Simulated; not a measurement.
Runs of the program on CdO2. The structure is trigonal, space group P-3m1 (No. 164). Conventional cell: a = 3.476 Å, b = 3.476 Å, c = 4.148 Å, α = 90.00°, β = 90.00°, γ = 120.00°. Cd (site symmetry -3m) is surrounded by 6 O at 2.25 Å. O (site symmetry 3m) is surrounded by 3 Cd at 2.25 Å. The cell comes from a database or a generator and needn't be the stable form of this composition.

```tsv
task	level	spin	cell	k mesh	points for each segment of the path	gap on the mesh (eV)	pressure (GPa)	relaxed volume (Å³/atom)	largest force (eV/Å)
band structure	PBEsol	off	as given	9 × 9 × 7	14	none	-10.6	-	0.32
phonons	LDA	off	as given	7 × 7 × 5	-	none	-	-	-
relaxation of cell and atoms	RPBE	off	relaxed	9 × 9 × 7	-	none	0.0	13.37	-
band structure	PBEsol	SOC, no magnetisation	as given	7 × 7 × 5	14	none	-10.6	-	0.32
band structure	RPBE	off	as given	9 × 9 × 7	14	none	-1.5	-	0.02
relaxation of cell and atoms	BLYP+D4	off	relaxed	9 × 9 × 7	-	none	0.0	12.28	-
relaxation of cell and atoms	PBEsol	off	relaxed	9 × 9 × 7	-	none	0.0	(a)	-
band structure	LDA	SOC, no magnetisation	as given	7 × 7 × 5	14	none	(b)	-	0.50
```

Alike in all rows: potentials or basis built-in PAW; cutoff (eV) 420; smearing fermi-dirac 0.05 eV.

Problem. Estimate the missing entries.

Solution. (a) 11.68; (b) -15.0.

Caveats: the PAW data sets come from PBE, with cores solved anew for the run's functional, which leaves a small shift of forces and pressure; the plane-wave basis is chosen anew once the cell has moved, so the energies of steps on either side of that aren't comparable (some runs); the volume moved by over 15 % (some runs); some modes are imaginary (some runs); pairwise dispersion overbinds metals, which lowers pressure and volume (some runs).

A k mesh can miss the band edges, and rows without SOC leave out spin-orbit coupling on Cd.

A gap of «none» marks a metal or a gap under the smearing width.

Runs at the PBE level aren't shown here.

Run times: 8 timed runs behind this needed 3.8 to 34 s of wall time each (median 19 s), on 2 threads of Arm Neoverse V1. Among them: PBEsol band structure (3 atoms), 3.8 s; RPBE band structure (3 atoms), 3.9 s; LDA phonon run, 17 s; BLYP+D4 cell relaxation (3 atoms), 21 s; LDA band structure with spin-orbit coupling (3 atoms), 34 s; PBEsol band structure with spin-orbit coupling (3 atoms), 34 s. Each time covers all that its run computed. The hosts were shared with other jobs. The program was a development build.
